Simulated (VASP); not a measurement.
Wanted: the native input for a VASP 6.6.1 run.

```
Task                   : relaxation of cell and atoms
Functional             : PBE
Potentials or basis    : VASP PAW PBE potentials, release 64 (Bi_d, Se)
Cutoff                 : 600 eV
k mesh                 : 12 × 12 × 12
Occupations            : gaussian, width 0.1 eV
Spin                   : no spin polarisation
Dipole correction      : no
Further INCAR settings : ALGO = Fast; EDIFF = 1e-07; IBRION = 2; EDIFFG = -0.005; NSW = 100; ISIF = 3
```

The structure of BiSe lies in POSCAR:

```
BiSe
1.0
    0.0000000000      3.0800590000      3.0800590000
    3.0800590000      0.0000000000      3.0800590000
    3.0800590000      3.0800590000      0.0000000000
Bi Se
1 1
Direct
    0.0000000000      0.0000000000      0.0000000000
    0.5000000000      0.5000000000      0.5000000000
```

Measurements of this composition are mostly on another form, of space group No. 164.

One way to write it, as run:

INCAR

```
PREC     = Accurate       # precision mode
ENCUT    = 600            # plane-wave cutoff, eV
EDIFF    = 1E-7           # SCF threshold, eV
ISMEAR   = 0              # smearing method
SIGMA    = 0.1            # smearing width, eV
LREAL    = False          # projectors in reciprocal space
LASPH    = True           # aspherical terms in the spheres
NELM     = 100            # most SCF steps
ALGO     = Fast           # electronic algorithm
ISIF     = 3              # what is computed and relaxed
LWAVE    = False          # write WAVECAR
LCHARG   = False          # write CHGCAR
GGA      = PE             # functional
IBRION   = 2              # ionic algorithm
NSW      = 100            # ionic steps
EDIFFG   = -0.005         # ionic threshold
```

KPOINTS

```
regular mesh
0
Gamma
  12 12 12
```

Potentials or basis: VASP PAW PBE potentials, release 64 (Bi_d, Se).

Command:

```sh
$ cat potpaw_PBE.64/Bi_d/POTCAR potpaw_PBE.64/Se/POTCAR > POTCAR
$ mpirun -np 1 vasp_std > vasp.out
```

It gave:

The relaxed volume is 29.25 Å³/atom and the relaxed cell is a = 4.357 Å, b = 4.357 Å, c = 4.357 Å, α = 60.00°, β = 60.00°, γ = 60.00°. The space group after relaxing (to 0.05 Å) is Fm-3m (No. 225) and the energy gained by relaxing is 0.0 meV/atom. The ionic steps are 2. The pressure after relaxing is 0.0 GPa and the band gap on the k mesh is none (metal or under the smearing width).

Caveat: spin-orbit coupling is left out, which moves the levels of the heavy elements.

It took 70 s on 1 thread of AMD EPYC 9R45 (Zen 5), with other jobs on the host, peak memory 0.23 GiB.
